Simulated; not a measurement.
# Tl$_{2}$TeCl$_{6}$ squeezed and stretched

A database entry relaxed whole under r2SCAN (Fm-3m):

```
Tl Te Cl
1.0
     0.00000    5.07508    5.07508
     5.07508    0.00000    5.07508
     5.07508    5.07508    0.00000
Tl Te Cl
2 1 6
Direct
  0.25000 0.25000 0.25000
  0.75000 0.75000 0.75000
  0.00000 0.00000 0.00000
  0.74932 0.25068 0.25068
  0.25068 0.74932 0.25068
  0.25068 0.74932 0.74932
  0.74932 0.25068 0.74932
  0.25068 0.25068 0.74932
  0.74932 0.74932 0.25068
```

The cell was scaled uniformly, its shape held, and the atoms relaxed at each volume with plane-wave PAW DFT (r2SCAN, 500 eV, 6×6×6 Γ-centred mesh, fermi-dirac occupations of width 0.020 eV; no spin, no spin-orbit coupling). One row is withheld.

| volume (Å³/atom) | energy over the lowest (meV/atom) | pressure (GPa) |
| --- | --- | --- |
| 27.305 | 7.0 | 1.39 |
| 27.886 | 3.0 | 0.84 |
| 28.467 | ? | ? |
| 29.048 | 0.0 | 0.02 |
| 29.629 | 0.6 | -0.33 |
| 30.210 | 2.3 | -0.63 |
| 30.791 | 5.0 | -0.85 |

**Question.** Fit the pressures of the other rows to the third-order Birch-Murnaghan form.

**Answer.** With f = [(V₀/V)^(2/3) − 1]/2 and P = 3B₀f(1 + 2f)^(5/2)[1 + 3(B₀′ − 4)f/2], least squares gives V₀ = 29.05 Å³ an atom, B₀ = 18 GPa and B₀′ = 6.9; the rows miss the fit by 0.02 GPa. The slope of the energies differs from these pressures by less than 0.05 GPa.

**Question.** What does the withheld row hold?

**Answer.** The fit gives 0.40 GPa at 28.467 Å³; the run gave 0.40 GPa and 0.7 meV an atom.

Caveats: the shape of the cell was held; 0 K, fixed nuclei; the symmetry was kept, and this need not be the phase that is stable at 0 K; one mesh for all volumes; no dispersion correction, so weakly bound layers stand too far apart; pressure is positive in compression.

Run times: 8 timed runs behind this (inputs of 9 atoms) needed 20 to 30 s of wall time each (median 27 s), on 4 threads of Intel Xeon Platinum 8488C (Sapphire Rapids). Launch command: `dft run input.yaml --threads 4 --pin off --max-ram 10240MiB --backend cpu --events-out ev --progress --plain --runs-dir out`. The hosts were shared with other jobs. The program was a development build.
